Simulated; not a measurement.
**Cu2Se (Berzelianite): Wannier inputs, tried as typed**

Aim: run 2 Wannier inputs for Cu2Se (Berzelianite) as typed, and read from each log whether it ends well.

Computed with an electronic-structure code (plane waves, PAW; the settings change from run to run, as each input shows, unless a step's input says otherwise).

2 further runs of the same task are left out: 2 that didn't finish. Runs told in other sessions of the task aren't counted.

## 1. The system as given

It takes space group F-43m (No. 216, cubic). The conventional cell has a = 5.739 Å, b = 5.739 Å, c = 5.739 Å, α = 90.00°, β = 90.00°, γ = 90.00°. Cu (site symmetry -43m) is surrounded by 4 Cu at 2.49 Å and 4 Se at 2.49 Å. Cu (site symmetry -43m) has 4 Cu at 2.49 Å and 6 Se at 2.87 Å in its first shell of neighbours. Se (site symmetry -43m) is surrounded by 10 Cu at 2.49 to 2.87 Å.

Structure file:

```xyz
3
Lattice="0.0000 2.8697 2.8697 2.8697 0.0000 2.8697 2.8697 2.8697 0.0000" Properties=species:S:1:pos:R:3 pbc="T T T"
Cu    1.4348    1.4348    1.4348
Cu    2.8697    2.8697    2.8697
Se    0.0000    0.0000    0.0000
```

Cell and atoms come from an earlier r2SCAN relaxation. No spin polarisation is used; should the compound be magnetic, its bands and low-energy spectrum would differ.

## 2. Run 1

Contents of input.yaml:

```yaml
crystal:
  lattice:
    - [0.0, 2.8696595414, 2.8696595414]
    - [2.8696595414, 0.0, 2.8696595414]
    - [2.8696595414, 2.8696595414, 0.0]
  atoms:
    - { symbol: Cu, position: [0.25, 0.25, 0.25] }
    - { symbol: Cu, position: [0.5, 0.5, 0.5] }
    - { symbol: Se, position: [0.0, 0.0, 0.0] }
kpoints:
  mp_grid: { grid: [6, 6, 6] }
  band_path:
    path:
      - [[0.0, 0.0, 0.0], [-0.5, -0.5, -2.752182458234e-34], [-0.375, -0.375, 0.25]]
      - [[-0.375, 4.94955872861e-17, 0.375], [0.0, 0.0, 0.0], [4.315172169283e-18, 4.315172169283e-18, 0.5], [-0.5, -0.25, 0.25], [-0.5, -0.5, -2.752182458234e-34]]
    npoints: 10
hamiltonian:
  xc: pbe
scf:
  occupations: { method: fermi_dirac, width: 0.02 }
  n_extra_bands: 6
output:
  forces: false
  stress: false
  eigenvalues: true
  wannier:
    kmesh: [6, 6, 6]
    projections: [{ species: Se, l: p, shell: 4 }]
    minimise: true
    write_hr: true
    conv_tol: 1.0e-08
    max_iter: 1000
  write_density: true
  write_potential: true
  elf: true
  volumetric_format: npy
```

On the command line:

```
dft run input.yaml --threads 4 --pin off --max-ram 3686MiB --backend cpu --events-out ev --progress --plain --runs-dir out
```

The log of the run, cut to the lines that bear on the results:

```text
Warning: RAYON_NUM_THREADS=4 ignored (pool sized by the plan → 4); use --threads N
scf.n_extra_bands = 6 over 27 filled bands (N_el = 54.0): the run solves 33 bands
[...]
Pseudopotentials: kind: paw
Pseudopotential: Cu, paw, valence charge 19, recommended cutoff 420 eV (normal), Cu.paw
Pseudopotential: Se, paw, valence charge 16, recommended cutoff 420 eV (normal), Se.paw
Functional definition: PBE
[...]
Crystal: 3 atoms, lattice volume = 47.263 Å³
Basis set: ecut = 420 eV, 941 PW (Γ)
Bands: 33, of which v1, the nominal top of the filled ones, is band 27 counted from 1 (26 counted from 0)
Symmetry: 24 space group operations
Space group: F-43m (ITA 216), of the structure as read, at distance tolerance 3.6e-5 Å
k-points: 16 of 216 (time reversal used)
[...]
SCF iter   1: F=—  HF=-18719.268979 eV  |F-HF|=—  |Δ(HF+E_count)|=         —  Δρ=5.79e-3  dr2=1.42e-2  ethr=1.77e-3  ⟨swp⟩=5.3  Hψ=1891  notcnv=0
[...]
SCF iter   7: F=-18719.266343 eV  HF=-18719.266343 eV  |F-HF|=8.92e-8  |Δ(HF+E_count)|=   6.96e-8  Δρ=1.61e-5  dr2=7.98e-8  ethr=1.85e-10  ⟨swp⟩=6.1  Hψ=1635  notcnv=0
[...]
NSCF: frozen V_eff on 62 k-points
NSCF: frozen V_eff on 19 k-points
the Wannier pass solved 19 of the 216 points of its mesh, and has the states at the others by symmetry: states obtained by the crystal's operations at points that were solved too leave a residual of 2.67e-13 eV (read by the count's bands and the next), within 6.67e-6 eV
NSCF: frozen V_eff on 19 k-points
the Wannier pass solved 19 of the 216 points of its mesh, and has the states at the others by symmetry: states obtained by the crystal's operations at points that were solved too leave a residual of 3.80e-13 eV (read by the count's bands and the next), within 6.67e-6 eV
SCF converged after 7 iterations
Free energy (F): -18719.266343 eV
[...]
E sigma→0 (E₀):  -18719.265555 eV
Entropy (-TS):   -0.001575 eV (-0.525 meV/atom)
Fermi energy:    13.143776 eV
[...]
--- Band table (eV; the first three rows and the last of 16) ---
[...]
Wannier search: line search 1 of at most 1000: gauge-dependent spread (as the search counts it) 0.9016972 Å², largest recent change 3.6e-2 Å² and fall left 1.5e-4 Å² against conv_tol 1.0e-8 Å², 0 stops escaped
```

Run time: 3.3 s. Hardware: 4 threads of Arm Neoverse V2, shared host; peak memory 0.43 GiB.

wannier.win names the bands that the functions span: combinations of 15-28 (counted from 1; 27 are filled by count, though the bands overlap). Combinations are drawn from entangled bands, so such a model needn't follow any one band.

The head of wannier.spreads.toml:

```toml
omega_i_ang2 = 17.35579242097469
omega_d_ang2 = 0.0463958294995161
omega_od_ang2 = 0.5260138562289751
omega_total_ang2 = 17.928202106703182
least_projectability = 0.6129190805130175
b_vectors_match_mmn = true
n_iter = 26
converged = true
rejected_fitted_steps = 0
```

The functions (centres in Å, on-site energies from the highest level of the last filled band):

```
n       x       y       z  spread (Å²)  on-site (eV)  nearest atoms  distance (Å)
1  -0.090  -0.169   0.090        5.976        -4.228            Se3          0.21
2  -0.090   0.090  -0.169        5.976        -4.228            Se3          0.21
3   0.169   0.090   0.090        5.976        -4.228            Se3          0.21
```

Along the path each interpolated band stays within 0.65, 0.62, 0.50 eV of the nearest computed level, from the lowest band up.

## 3. Run 2

Changes to input.yaml since step 2:

```diff
@@ -27,10 +27,6 @@
     kmesh: [6, 6, 6]
-    projections: [{ species: Se, l: p, shell: 4 }]
+    projections: [{ species: Cu, l: d, shell: 3 }, { species: Se, l: p, shell: 4 }]
     minimise: true
     write_hr: true
-    conv_tol: 1.0e-08
+    conv_tol: 0.001
     max_iter: 1000
-  write_density: true
-  write_potential: true
-  elf: true
-  volumetric_format: npy
```

On the command line:

```
dft run input.yaml --threads 4 --pin off --max-ram 3686MiB --backend cpu --events-out ev --progress --plain --runs-dir out
```

The log of the run:

```text
Warning: RAYON_NUM_THREADS=4 ignored (pool sized by the plan → 4); use --threads N
scf.n_extra_bands = 6 over 27 filled bands (N_el = 54.0): the run solves 33 bands
Engine: dft, aarch64-unknown-linux-gnu
[... 4 set-up lines as earlier in the session ...]
  parameter kappa = 0.804
  parameter beta = 0.06672455060314922
  exchange = pbe_x(kappa = kappa, mu = beta*pi^2/3)
  correlation = pbe_c(beta = beta)
Crystal: 3 atoms, lattice volume = 47.263 Å³
Basis set: ecut = 420 eV, 941 PW (Γ)
Bands: 33, of which v1, the nominal top of the filled ones, is band 27 counted from 1 (26 counted from 0)
[... 2 set-up lines as earlier in the session ...]
k-points: 16 of 216 (time reversal used)
Non-local potential: Cu, projectors of the file, l = 0: 3, l = 1: 2, l = 2: 3, l = 3: 1
Non-local potential: Se, projectors of the file, l = 0: 2, l = 1: 2, l = 2: 3, l = 3: 1
PAW form: soft (Blöchl's): semilocal exchange-correlation on the pseudo side does not see the compensation charge
PAW one-centre angular grid: Cu, 590 points (default); XC on 64 Gauss nodes
PAW one-centre angular grid: Se, 590 points (default); XC on 64 Gauss nodes
Initial density: superposition of atomic densities (neutral atoms: chi_scale 0, normalization atom), corrected by the library's trained network
Initial wavefunctions: pseudopotential atomic-orbital guess
Functional: x = pbe(κ = 0.804, μ = 0.2195149727645171), c = pbe(β = 0.06672455060314922)
SCF iter   1: F=—  HF=-18719.268979 eV  |F-HF|=—  |Δ(HF+E_count)|=         —  Δρ=5.79e-3  dr2=1.42e-2  ethr=1.77e-3  ⟨swp⟩=5.3  Hψ=1891  notcnv=0
preconditioner: auto → LDOS  [insulator: Δε(μ)=0.537 eV  Ē_g=9.677 eV  σ=0.020 eV  W_gap=0.70  n_scr=14 (ndim 8)  ℏωp=28.6 eV  f_vac=0.064  D(μ)=1.33/eV (n_scr^D=14)  ε∞_Penn≈9.7  β→1.0]
SCF iter   2: F=—  HF=-18719.267436 eV  |F-HF|=—  |Δ(HF+E_count)|=   1.54e-3  Δρ=3.40e-3  dr2=3.05e-3  ethr=2.63e-5  ⟨swp⟩=2.0  Hψ=892  notcnv=0  defer=20
SCF iter   3: F=—  HF=-18719.266604 eV  |F-HF|=—  |Δ(HF+E_count)|=   8.32e-4  Δρ=1.94e-3  dr2=1.34e-3  ethr=5.65e-6  ⟨swp⟩=2.0  Hψ=1000  notcnv=0  defer=20
SCF iter   4: F=—  HF=-18719.266391 eV  |F-HF|=—  |Δ(HF+E_count)|=   2.13e-4  Δρ=9.53e-4  dr2=3.32e-4  ethr=2.47e-6  ⟨swp⟩=2.4  Hψ=619  notcnv=0  defer=20
SCF iter   5: F=—  HF=-18719.266341 eV  |F-HF|=—  |Δ(HF+E_count)|=   5.02e-5  Δρ=1.61e-4  dr2=6.85e-6  ethr=6.14e-7  ⟨swp⟩=2.0  Hψ=615  notcnv=0  defer=20
SCF iter   6: F=—  HF=-18719.266343 eV  |F-HF|=—  |Δ(HF+E_count)|=   2.17e-6  Δρ=4.65e-5  dr2=5.77e-7  ethr=1.27e-8  ⟨swp⟩=2.2  Hψ=785  notcnv=0  defer=20
SCF iter   7: F=-18719.266343 eV  HF=-18719.266343 eV  |F-HF|=8.92e-8  |Δ(HF+E_count)|=   6.96e-8  Δρ=1.61e-5  dr2=7.98e-8  ethr=1.85e-10  ⟨swp⟩=6.1  Hψ=1635  notcnv=0
SCF 1 converged in 7 iterations: F = -18719.266343 eV  dr2 = 7.98e-8
NSCF: frozen V_eff on 62 k-points
NSCF: frozen V_eff on 19 k-points
the Wannier pass solved 19 of the 216 points of its mesh, and has the states at the others by symmetry: states obtained by the crystal's operations at points that were solved too leave a residual of 2.67e-13 eV (read by the count's bands and the next), within 6.67e-6 eV
NSCF: frozen V_eff on 19 k-points
the Wannier pass solved 19 of the 216 points of its mesh, and has the states at the others by symmetry: states obtained by the crystal's operations at points that were solved too leave a residual of 4.30e-13 eV (read by the count's bands and the next), within 6.67e-6 eV
SCF converged after 7 iterations
Free energy (F): -18719.266343 eV
Harris-Foulkes:  -18719.266343 eV  (|F-HF|=8.92e-8)
Internal energy: -18719.264768 eV  (E = F + TS)
E sigma→0 (E₀):  -18719.265555 eV
Entropy (-TS):   -0.001575 eV (-0.525 meV/atom)
Fermi energy:    13.143776 eV
--- Per-component energies (eV) ---
  E_band       = -1163.266280
  E_kinetic    = 719.852582
  E_local      = -11581.216960  (includes V_loc(G=0)·N_el)
  E_nonlocal   = 202.362224
  E_hartree    = 5268.154442
  E_xc         = -281.448131
  E_vxc        = -326.925575  (∫ρ·V_xc dr)
  E_paw        = -5252.766056  (= ΣΔE_a)
  E_vpaw       = -713.620182  (= ΣTr[D̂ρ^β])
  E_aug_tail   = -0.000052  (compensation charges beyond the density's cutoff)
  E_ewald      = -7794.202817
  E_smearing   = -0.001575  (= −TS)
  E_closure    = 0.000000  (closes the sum)
  Σ components = -18719.266343   (vs F -18719.266343, Δ=0.00e0)
--- Band table (eV; the first three rows and the last of 16) ---
  k-point 0: bands = ["-99.5661", "-98.6633", "-56.9538", "-56.9538", "-56.9538", "-56.0733", "-56.0733", "-56.0733", "-35.2317", "-35.2317", "-35.2317", "-35.2284", "-35.2284", "-1.4978", "8.6402", "8.6402", "8.6402", "9.7444", "9.7444", "10.6595", "10.6595", "10.6595", "11.4366", "11.4366", "11.6085", "12.9707", "12.9707", "12.9707", "18.5546", "18.5546", "18.5546", "21.6206", "21.6206"]
  k-point 1: bands = ["-99.5660", "-98.6633", "-56.9539", "-56.9539", "-56.9538", "-56.0733", "-56.0732", "-56.0732", "-35.2317", "-35.2316", "-35.2316", "-35.2284", "-35.2284", "-1.3061", "7.9048", "8.5852", "8.5852", "9.8299", "9.8299", "10.2624", "10.6050", "10.6050", "11.4287", "11.4287", "11.6690", "12.9780", "12.9780", "13.6836", "17.7256", "18.3678", "18.3678", "21.0967", "21.0967"]
  k-point 2: bands = ["-99.5660", "-98.6633", "-56.9540", "-56.9540", "-56.9538", "-56.0735", "-56.0731", "-56.0731", "-35.2317", "-35.2316", "-35.2316", "-35.2283", "-35.2283", "-0.8660", "6.6013", "8.4896", "8.4896", "9.9166", "9.9172", "9.9172", "10.6178", "10.6178", "11.3977", "11.3977", "11.5776", "12.9847", "12.9847", "14.1080", "17.5036", "17.5036", "17.7440", "21.4479", "22.3187"]
  k-point 15: bands = ["-99.5660", "-98.6633", "-56.9544", "-56.9543", "-56.9534", "-56.0739", "-56.0729", "-56.0729", "-35.2318", "-35.2315", "-35.2314", "-35.2284", "-35.2282", "-0.3674", "6.8954", "8.0356", "8.2866", "9.4330", "9.9150", "9.9852", "10.1142", "10.4823", "11.1709", "11.3450", "11.3500", "11.5051", "11.5595", "14.7138", "17.6656", "18.6370", "20.2469", "22.2031", "24.2806"]
Wannier search: line search 1 of at most 1000: gauge-dependent spread (as the search counts it) 1.4842005 Å², largest recent change 1.9e-1 Å² and fall left 2.3e-4 Å² against conv_tol 1.0e-3 Å², 0 stops escaped
WARN: <dir> 228 periodic images of 226 elements of H(R) lie 4.88e-4 to 1.95e-3 Å beyond their element's nearest image, near the 9.77e-4 Å window within which an element is shared among its images; whether they share it moves the interpolated H(k) by 4.2e-3 eV (Frobenius norm, root mean square over the Brillouin zone); at the model's own mesh points H(k) does not change
```

It took 4.5 s on 4 threads of Arm Neoverse V2, shared host; peak memory 0.48 GiB.

wannier.win names the bands that the functions span: 15-22, combinations of 23-28 (counted from 1; 27 are filled by count, though the bands overlap). Combinations are drawn from entangled bands, so such a model needn't follow any one band.

The head of wannier.spreads.toml:

```toml
omega_i_ang2 = 13.569733950950724
omega_d_ang2 = 0.021520645753607646
omega_od_ang2 = 1.2918473166998636
omega_total_ang2 = 14.883101913404195
least_projectability = 0.7076729524218538
b_vectors_match_mmn = true
n_iter = 15
converged = true
rejected_fitted_steps = 1
```

The functions (centres in Å, on-site energies from the highest level of the last filled band):

```
 n       x       y       z  spread (Å²)  on-site (eV)  nearest atoms  distance (Å)
 1   1.435   1.438   1.445        0.531        -2.945            Cu1          0.01
 2   1.498   1.476   1.471        0.764        -3.027            Cu1          0.08
 3   1.392   1.371   1.462        0.762        -3.027            Cu1          0.08
 4   1.408   1.426   1.427        0.560        -2.955            Cu1          0.03
 5   1.442   1.463   1.371        0.735        -3.018            Cu1          0.07
 6   2.870   2.870   2.870        0.660        -2.028            Cu2          0.00
 7   2.856   2.861   2.860        0.580        -2.215            Cu2          0.02
 8   2.876   2.864   2.885        0.579        -2.217            Cu2          0.02
 9   2.870   2.870   2.870        0.660        -2.028            Cu2          0.00
10   2.877   2.885   2.863        0.580        -2.215            Cu2          0.02
11   0.083   0.127   0.073        2.823        -4.184            Se3          0.17
12   0.046  -0.046  -0.144        2.826        -4.186            Se3          0.16
13  -0.127  -0.083   0.073        2.823        -4.184            Se3          0.17
```

Along the path each interpolated band stays within 0.06, 0.04, 0.02, 0.02, 0.01, 0.03, 0.01, 0.01, 0.01, 0.02, 0.66, 0.09 and so on, 0.02 at most for the rest, eV of the nearest computed level, from the lowest band up.

## 4. How the runs ended

```tsv
run	settings	ended	result	time
1	PBE, 3 functions, 6×6×6	converged	spread 17.93 Å²	3.3 s
2	PBE, 13 functions, 6×6×6	converged	spread 14.88 Å²	4.5 s
```

In words: 2 converged. Over the sound inputs the mean spread of a function spans 1.14 to 5.98 Å². These values shouldn't be quoted for the material: the settings weren't chosen for accuracy.
